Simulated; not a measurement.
ZnGeO₃ (R-3) from a database structure at its r2SCAN+rVV10 geometry, run in a PAW code at 4 levels of theory. Calculated for a static, non-magnetic cell.

The PBE+SOC input:
```yaml
crystal:
  lattice:
    - [2.4785500659, 1.4309915478, 4.5950158639]
    - [-2.4785500659, 1.4309915478, 4.5950158639]
    - [0.0, -2.8619830955, 4.5950158639]
  atoms:
    - { symbol: Zn, position: [0.6328163508, 0.6328163508, 0.6328163508] }
    - { symbol: Zn, position: [0.3671836492, 0.3671836492, 0.3671836492] }
    - { symbol: Ge, position: [0.843949095, 0.843949095, 0.843949095] }
    - { symbol: Ge, position: [0.156050905, 0.156050905, 0.156050905] }
    - { symbol: O, position: [0.5613913282, 0.9531647087, 0.2151517975] }
    - { symbol: O, position: [0.9531647087, 0.2151517975, 0.5613913282] }
    - { symbol: O, position: [0.2151517975, 0.5613913282, 0.9531647087] }
    - { symbol: O, position: [0.4386086718, 0.0468352913, 0.7848482025] }
    - { symbol: O, position: [0.7848482025, 0.4386086718, 0.0468352913] }
    - { symbol: O, position: [0.0468352913, 0.7848482025, 0.4386086718] }
kpoints:
  mp_grid: { grid: [6, 6, 6] }
  band_path:
    path:
      - [0.0, 0.0, 0.0]
      - [-0.5, -0.5, -0.5]
      - [-0.5, -0.2313226689, -0.7686773311]
      - [-0.2313226689, 0.2313226689, -0.5]
      - [0.0, 0.0, -0.5]
      - [0.0, 0.3656613344, -0.3656613344]
      - [-0.3656613344, 0.0, -0.6343386656]
      - [-0.5, 0.0, -0.5]
      - [-0.072917, 0.0625, -0.255208]
    npoints: 1
hamiltonian:
  xc: pbe
scf:
  occupations: { method: fixed }
  n_extra_bands: 12
magnetization:
  noncollinear: true
  spin_orbit: true
output:
  forces: true
  stress: true
  eigenvalues: true
```

Main results, then, where recorded, the levels near the gap in eV from the Fermi energy (columns number the bands from 0), one row a point of the path (Γ, T, H₂, H₀, L, S₀, S₂, F, (-0.073, 0.062, -0.255)):
```
Crystal: 10 atoms, lattice volume = 97.785 Å³
Symmetry: 6 space group operations + 6 with time reversal
Magnetic group: BNS 148.18 (UNI 1248)
```
```
Basis set: ecut = 420 eV, 1887 PW (Γ)
k-points: 40 of 216
SCF 1 converged in 10 iterations: F = -18633.257096 eV  dr2 = 3.33e-8
Free energy (F): -18633.257096 eV
Fermi energy:    9.134527 eV
--- Forces (eV/Å), atoms counted from 1 ---
  atom   1  Zn      0.00000      0.00000    -0.02294
  atom   2  Zn      0.00000      0.00000      0.02294
  atom   3  Ge      0.00000      0.00000      0.02148
  atom   4  Ge      0.00000      0.00000    -0.02148
  atom   5  O       0.00568    -0.10399      0.25300
  atom   6  O     -0.09290      0.04707      0.25300
  atom   7  O       0.08722      0.05691      0.25300
  atom   8  O     -0.00568      0.10399    -0.25300
  atom   9  O     -0.08722    -0.05691    -0.25300
  atom  10  O       0.09290    -0.04707    -0.25300
--- Stress (GPa, compression-positive) ---
       11.063461       0.000000       0.000000
        0.000000      11.063461       0.000000
        0.000000       0.000000      10.256755
  P = ⅓ Tr σ = 10.7946 GPa (107.946 kbar)
```

PBE+SOC gives an indirect gap of 2.59 eV, from k = (-0.073, 0.062, -0.255) to Γ; the least direct gap is 2.76 eV at Γ.

Problem. In the first input these blocks are replaced (the band path and keys that only write files left aside):
```yaml
hamiltonian:
  xc: r2scan
scf:
  occupations: { method: fixed }
  n_extra_bands: 6
```
(magnetization left out)
What comes out?

Solution.
```
Basis set: ecut = 500 eV, 2471 PW (Γ)
k-points: 40 of 216
SCF 1 converged in 8 iterations: F = -18670.614782 eV  dr2 = 3.13e-8
Free energy (F): -18670.614782 eV
Fermi energy:    8.704406 eV
--- Forces (eV/Å), atoms counted from 1 ---
  atom   1  Zn      0.00000      0.00000      0.00190
  atom   2  Zn      0.00000      0.00000    -0.00190
  atom   3  Ge      0.00000      0.00000    -0.01087
  atom   4  Ge      0.00000      0.00000      0.01087
  atom   5  O     -0.00207      0.00724    -0.02243
  atom   6  O       0.00730    -0.00183    -0.02243
  atom   7  O     -0.00523    -0.00541    -0.02243
  atom   8  O       0.00207    -0.00724      0.02243
  atom   9  O       0.00523      0.00541      0.02243
  atom  10  O     -0.00730      0.00183      0.02243
--- Stress (GPa, compression-positive) ---
        1.524309      -0.000001       0.000000
        0.000001       1.524309       0.000000
        0.000000       0.000000       1.643622
  P = ⅓ Tr σ = 1.5641 GPa (15.641 kbar)
```
```tsv
band_40	band_41	band_42	band_43	band_44	band_45	band_46
-0.307	-0.307	-0.137	-0.137	3.286	7.015	7.754
-0.502	-0.502	-0.225	-0.225	5.899	6.386	7.616
-0.773	-0.592	-0.235	-0.103	6.792	7.153	7.669
-0.773	-0.592	-0.235	-0.103	6.792	7.153	7.669
-0.752	-0.697	-0.295	-0.077	6.680	6.762	7.333
-0.803	-0.407	-0.233	-0.075	6.724	7.204	7.396
-0.803	-0.407	-0.233	-0.075	6.724	7.204	7.396
-0.878	-0.338	-0.220	-0.098	6.890	7.006	8.081
-0.676	-0.434	-0.323	0.031	5.022	6.887	8.121
```
The r2SCAN gap is indirect, 3.25 eV (k = (-0.073, 0.062, -0.255) to Γ), below the direct gap of 3.42 eV at Γ. With the atoms held, the mean pressure is +1.56 GPa (compression positive).

Problem. Another run on the same cell gave
```
Basis set: ecut = 420 eV, 1887 PW (Γ)
k-points: 14 of 64
SCF 1 stopped early in 3 iterations: F = -18632.943375 eV  dr2 = 6.17e-5
SCF 2 stopped early in 7 iterations: F = -18634.072356 eV  dr2 = 1.07e-5
hybrid outer 1: dexx = +5.404e-2 eV, tail = 2.20e-4 eV
SCF 3 converged in 5 iterations: F = -18634.070856 eV  dr2 = 1.68e-9
hybrid outer 2: dexx = +3.056e-6 eV, tail = 8.23e-8 eV, Δε = 4.44e-3 eV, ΔF = 1.08e-2 eV/Å
SCF 4 converged in 2 iterations: F = -18634.070856 eV  dr2 = 5.94e-10
hybrid outer 3: dexx = +1.693e-9 eV, tail = 1.98e-9 eV, Δε = 1.12e-4 eV, ΔF = 6.76e-5 eV/Å
Free energy (F): -18634.070856 eV
Fermi energy:    7.789927 eV
--- Forces (eV/Å), atoms counted from 1 ---
  atom   1  Zn      0.00000      0.00000      0.01048
  atom   2  Zn      0.00000      0.00000    -0.01048
  atom   3  Ge      0.00000      0.00000    -0.02624
  atom   4  Ge      0.00000      0.00000      0.02624
  atom   5  O     -0.03715      0.10696    -0.19995
  atom   6  O       0.11120    -0.02131    -0.19995
  atom   7  O     -0.07405    -0.08565    -0.19995
  atom   8  O       0.03715    -0.10696      0.19995
  atom   9  O       0.07405      0.08565      0.19995
  atom  10  O     -0.11120      0.02131      0.19995
--- Stress (GPa, compression-positive) ---
        1.108939       0.000000       0.000000
        0.000000       1.108939       0.000000
        0.000000       0.000000       1.459873
  P = ⅓ Tr σ = 1.2259 GPa (12.259 kbar)
```
```tsv
band_40	band_41	band_42	band_43	band_44	band_45	band_46
-0.297	-0.297	-0.167	-0.167	4.517	8.394	9.024
-0.466	-0.466	-0.220	-0.220	7.198	7.713	8.957
-0.878	-0.590	-0.259	-0.127	8.142	8.531	9.046
-0.878	-0.590	-0.259	-0.127	8.142	8.531	9.046
-0.780	-0.706	-0.305	-0.084	8.012	8.115	8.706
-0.793	-0.453	-0.263	-0.093	8.067	8.598	8.736
-0.793	-0.453	-0.263	-0.093	8.067	8.598	8.736
-0.925	-0.371	-0.227	-0.100	8.260	8.382	9.507
-0.653	-0.450	-0.282	0.024	6.286	8.243	9.512
```
Which level of theory and mesh gave it?

Solution. It is HSE06, judged by the exchange loop and the size of the gap (a near hybrid could fit too), on 4×4×4; the blocks that differ from the first input, but for the band path:
```yaml
kpoints:
  mp_grid: { grid: [4, 4, 4] }
hamiltonian:
  xc: hse06
scf:
  occupations: { method: fixed }
  n_extra_bands: 6
```
(magnetization left out)
The HSE06 gap is indirect, 4.49 eV (k = (-0.073, 0.062, -0.255) to Γ), below the direct gap of 4.68 eV at Γ. The mean pressure at these positions is +1.2 GPa, compression counted positive. (The program warns that its thresholds are loose for a hybrid's stress.)

Problem. Another run on the same cell gave
```
Basis set: ecut = 420 eV, 1887 PW (Γ)
k-points: 14 of 64
SCF 1 stopped early in 2 iterations: F = -18632.938358 eV  dr2 = 6.59e-4
SCF 2 stopped early in 7 iterations: F = -18634.746604 eV  dr2 = 4.51e-6
hybrid outer 1: dexx = +6.796e-2 eV, tail = 2.50e-4 eV
SCF 3 converged in 6 iterations: F = -18634.745334 eV  dr2 = 4.28e-10
hybrid outer 2: dexx = +3.432e-6 eV, tail = 9.82e-8 eV, Δε = 4.70e-3 eV, ΔF = 1.05e-2 eV/Å
SCF 4 converged in 2 iterations: F = -18634.745334 eV  dr2 = 5.52e-10
hybrid outer 3: dexx = +1.855e-9 eV, tail = 1.72e-9 eV, Δε = 8.86e-5 eV, ΔF = 6.58e-5 eV/Å
Free energy (F): -18634.745334 eV
Fermi energy:    7.390042 eV
--- Forces (eV/Å), atoms counted from 1 ---
  atom   1  Zn      0.00000      0.00000      0.00370
  atom   2  Zn      0.00000      0.00000    -0.00370
  atom   3  Ge      0.00000      0.00000    -0.01411
  atom   4  Ge      0.00000      0.00000      0.01411
  atom   5  O     -0.03478      0.10299    -0.19502
  atom   6  O       0.10658    -0.02138    -0.19502
  atom   7  O     -0.07180    -0.08162    -0.19502
  atom   8  O       0.03478    -0.10299      0.19502
  atom   9  O       0.07180      0.08162      0.19502
  atom  10  O     -0.10658      0.02138      0.19502
--- Stress (GPa, compression-positive) ---
        0.987602       0.000000       0.000000
        0.000000       0.987602       0.000000
        0.000000       0.000000       1.317541
  P = ⅓ Tr σ = 1.0976 GPa (10.976 kbar)
```
```tsv
band_40	band_41	band_42	band_43	band_44	band_45	band_46
-0.296	-0.296	-0.167	-0.167	5.237	9.161	9.787
-0.466	-0.466	-0.218	-0.218	7.955	8.479	9.722
-0.878	-0.592	-0.261	-0.128	8.910	9.301	9.814
-0.878	-0.592	-0.261	-0.128	8.910	9.301	9.814
-0.783	-0.711	-0.307	-0.086	8.777	8.884	9.473
-0.798	-0.455	-0.264	-0.094	8.833	9.371	9.498
-0.798	-0.455	-0.264	-0.094	8.833	9.371	9.498
-0.930	-0.372	-0.228	-0.100	9.029	9.154	10.279
-0.653	-0.452	-0.281	0.025	7.033	9.011	10.280
```
Which level of theory and mesh gave it?

Solution. It is PBE0, judged by the exchange loop and the size of the gap (a near hybrid could fit too), on 4×4×4; the blocks that differ from the first input, but for the band path:
```yaml
kpoints:
  mp_grid: { grid: [4, 4, 4] }
hamiltonian:
  xc: pbe0
scf:
  occupations: { method: fixed }
  n_extra_bands: 6
```
(magnetization left out)
With PBE0 the valence top lies at k = (-0.073, 0.062, -0.255) and the conduction bottom at Γ, 5.21 eV higher; the smallest vertical gap, at Γ, is 5.40 eV. The mean pressure at these positions is +1.1 GPa, compression counted positive. (The program warns that its thresholds are loose for a hybrid's stress.)

The hybrids run on coarser meshes, which limits their stresses and small splittings of levels.

Totals of different functionals, or with and without spin-orbit coupling, can't be compared.

Only the levels marked +SOC include spin-orbit coupling.

Timing: 7 timed runs behind this (inputs of 10 atoms) needed 12 s to 5 min of wall time each (median 57 s), on 4 threads of Intel Xeon at 2.5 GHz (Skylake/Cascade Lake). Among them: PBE band structure, 12 s; r2SCAN single point, 18 s; r2SCAN+rVV10 relaxation, 1.9 min; PBE0 single point, 5 min; HSE06 single point, 5 min. Launch command: `dft run input.yaml --threads 4 --pin off --max-ram 6451MiB --backend cpu --events-out ev --progress --plain --runs-dir out`. Each time covers all that its run computed. The hosts were shared, so the times are rough. The program was a development build.
